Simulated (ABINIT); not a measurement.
The system is TiAu.

```
Au Ti
1.0
     2.98648    0.00000    0.00000
    -1.49324    2.58636    0.00000
     0.00000    0.00000    4.55402
Au Ti
1 1
Direct
  0.32064 0.65722 0.50385
  0.01452 0.01342 0.99395
```

The cell comes from a database or a generator and needn't be the stable form of this composition.

The cell isn't the ideal one: atoms moved at random, drawn with an rms of 0.05 Å.

Base run:

| Quantity | Value |
| --- | --- |
| Program | ABINIT 10.8.3 (patched build) |
| Functional | PBE |
| Potentials or basis | JTH PAW PBE v2.0 |
| Cutoff | 544 eV |
| k mesh | 10 × 10 × 6 |
| Occupations | fermi-dirac, width 0.05 eV |
| Spin | no spin polarisation |

Its results: band gap on the k mesh none (metal or under the smearing width); pressure -0.8 GPa; largest force 0.306 eV/Å.

Question: The run is repeated on the same cell with these changes: functional from PBE to PBEsol; potentials or basis from JTH PAW PBE v2.0 to PseudoDojo NC SR PBEsol v0.4.1 standard; cutoff from 544 eV to 1143 eV; valence electrons from 23 to 31. What comes out?

Answer: Band gap on the k mesh none (metal or under the smearing width); pressure -7.2 GPa; largest force 0.276 eV/Å.

Wall times with 2 atoms in the input: PBE single point, 6.4 min on one thread of Intel Xeon Platinum 8488C (Sapphire Rapids); PBEsol single point, 14 min on one thread of Arm Neoverse V1. Launch command: `abinit run.abi > log 2>&1`. The times give a sense of scale, and aren't a controlled comparison. The hosts were shared with other jobs.
